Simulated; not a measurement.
ZrIr: the change of pressure with volume scale

Periodic Kohn-Sham DFT of a crystal at fixed atoms, scaled to volume_scale times the given cell; pressure positive in compression, energy less spherical unpolarised free atoms, largest_vzz the field gradient of largest size among the nuclei. The results are calculated, by an electronic-structure code.

The cell before it is scaled or strained (space group Pm-3m, No. 221):
```
ZrIr
1.0
      3.3180     0.0000     0.0000
      0.0000     3.3180     0.0000
      0.0000     0.0000     3.3180
Zr Ir
1 1
Direct
  0.50000 0.50000 0.50000
  0.00000 0.00000 0.00000
```

Settings of every row: method frozen-core PAW; functional PBE; relativity scalar; k mesh 12x12x12; filling fermi-dirac; smearing width 0.03 eV; wave cutoff 420 eV; paw set soft_2.

Atom start moment: 0 on all atoms.

Limits: no spin-orbit coupling on heavy atoms.

| row | volume scale | V (Å³/atom) | pressure (GPa) |
| --- | --- | --- | --- |
| 1 | 0.96 | 17.534 | 5.761 |
| 2 | 0.98 | 17.899 | 1.531 |
| 3 | 1 | 18.264 | ? |
| 4 | 1.02 | 18.629 | -5.692 |
| 5 | 1.04 | 18.995 | -8.76 |

Question: what pressure should row 3 give?

Worked fit of pressure. Take u = (V_r/V)^(2/3) − 1 with V_r = 18.264 Å³ an atom, which is twice the finite (Eulerian) strain; such expansions in the strain, on which the Birch-Murnaghan equation of state is built, carry the rest volume and the bulk modulus. The shown rows have u = 0.02757, 0.01355, -0.01311, -0.02582. Least squares give pressure = −2.274 + 270.648 × u + 753.8 × u² GPa; a straight line predicts inner rows, each left out in turn, worse (root mean square 0.31 against 0.0017 GPa). The rows lie off it by 0.000, -0.001, 0.001, 0.000. The pressure vanishes at u = 0.0082, or V = 18.04 Å³ an atom, and there the bulk modulus at fixed shape and fractions is B = −V dP/dV = (2/3)(1 + u) dP/du = 190 GPa. The withheld row has u = 0, so the fit gives −2.274 + 270.648 × (0) + 753.8 × (0)² = -2.274 GPa.

The calculation gave -2.274 GPa. The fit meets it to the printed digit.

Timing: 5 timed runs behind this (inputs of 2 atoms) needed 8 to 26 s of wall time each (median 8.2 s), on one thread (processor not recorded). The program was a development build.
